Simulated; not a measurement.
Which YAML input does this script hand to the engine? (unnamed code's Python interface)

At the Python prompt:
```pycon
>>> import dft as az
>>> import numpy as np
>>> cell = (
...     az.Lattice.from_parameters(4.617608, 4.617608, 4.617608, alpha=60.0, beta=60.0, gamma=60.0)
...     .atom("Sn", (0.0, 0.0, 0.0))
...     .atom("S", (0.75, 0.75, 0.75))
... )
>>> # an insulator: whole occupations
>>> calc = (
...     cell.calculation()
...     .functional("pbesol")
...     .kpoints(6)  # sampling of the Brillouin zone
...     .occupations("fixed")
...     .dielectric()
... )
>>> out = calc.run()
DeckWarning: basis.ecutwfc = 420 eV, auto-derived from the records' recommended cutoffs: set by Sn (normal level)
>>> response = out.dielectric
>>> eps = np.asarray(response.eps_inf)
>>> values = np.linalg.eigvalsh(eps)
>>> print("principal values of eps_inf:", np.round(values, 3))
principal values of eps_inf: [10.271 10.271 10.271]
>>> print("refractive indices:", np.round(np.sqrt(values), 3))
refractive indices: [3.205 3.205 3.205]
>>> for index, (site, z) in enumerate(zip(out.lattice.sites, response.zstar_e)):
...     print("Born charge tensor of", site.symbol, index)
...     print(np.round(z, 3) + 0.0)
...
Born charge tensor of Sn 0
[[2.452 0.    0.   ]
 [0.    2.452 0.   ]
 [0.    0.    2.452]]
Born charge tensor of S 1
[[-2.452  0.     0.   ]
 [ 0.    -2.452  0.   ]
 [ 0.     0.    -2.452]]
>>> print(f"charge neutrality missed by {response.zstar_sum_residual_pre_e:.4f} e before the sum rule")
charge neutrality missed by 0.0013 e before the sum rule
```

`input.yaml`:
```yaml
crystal:
  lattice:
    a: 4.617608
    b: 4.617608
    c: 4.617608
    alpha: 60.0
    beta: 60.0
    gamma: 60.0
  atoms:
    - { symbol: Sn, position: [0.0, 0.0, 0.0] }
    - { symbol: S, position: [0.75, 0.75, 0.75] }
kpoints:
  mp_grid:
    grid: [6, 6, 6]
hamiltonian:
  xc: pbesol
scf:
  occupations:
    method: fixed
dielectric: {}
```

Under fixed occupations the level called the Fermi level is the highest filled one on the SCF mesh; off the mesh a filled band can lie a little above it. The structure comes from a database of computed cells and needn't be a stable or known phase. Warnings are shown shortened and without file and line. This is the electronic (clamped-ion) response; a semilocal gap that is too small tends to raise it. The typed mesh is that of the SCF; the response is solved on denser meshes that the run picks. The whole script took 67 s on 1 thread of Arm Neoverse N1, with other jobs on the host, peak memory 0.56 GiB.
